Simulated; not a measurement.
# NbC

Method: PBE with spin–orbit coupling; two-component spinors; PAW, 420 eV, 14×14×14 k-mesh, Gaussian smearing of 0.05 eV; PAW files: the program's generated set soft_2.

```
Nb C
1.0
     0.00000    2.24248    2.24248
     2.24248    0.00000    2.24248
     2.24248    2.24248    0.00000
Nb C
1 1
Direct
  0.00000 0.00000 0.00000
  0.50000 0.50000 0.50000
```

The chain of runs began from a cell as deposited in COD, expanded in volume.

The cell has space group Fm-3m (read at 0.01 Å). In it the stress is 0.00, 0.00, 0.00, 0.00, 0.00, 0.00 GPa and the largest force component 0.000 eV/Å. Each change below starts from this cell, without further relaxation. Stress is in GPa, positive in compression, in the order xx, yy, zz, yz, xz, xy; energies are counted from the cell above and are free energies with the smearing's entropy, which match forces and stress in a metal.

Task: One atom was moved along a Cartesian axis, and these forces appeared. Which atom, and about how far?
```tsv
atom	Fx (eV/Å)	Fy	Fz
Nb1	0.000	-2.245	0.000
C2	0.000	2.245	0.000
```

Result: Atom 1 (Nb) is moved by 0.20 Å along y; the energy changes by 213.7 meV per cell. Moving the other atom the opposite way is the same thing.

Task: What stress follows from an engineering strain of 1 % in xy, atoms carried along?

Result: 0.05, 0.05, -0.08, 0.00, 0.00, -1.52 GPa; the energy changes by 1.0 meV per cell.
The change of the stress over the strain gives a clamped-atom stiffness of about 152 GPa for this component.
In a harmonic crystal the energy would rise by V(½Cε² − σ₀ε), with σ₀ the stress of the unstrained cell, = 1.1 meV, close to the run's value; the rest is anharmonic or numerical.

Timing: 3 timed runs behind this (inputs of 2 atoms) took 14 to 20 s of wall time each, on 4 threads of Arm Neoverse V1. Launch command: `dft run input.yaml --threads 4 --pin off --max-ram 7168MiB --backend cpu --events-out ev --progress --plain --runs-dir out`. The hosts were shared with other jobs. The program was a development build.
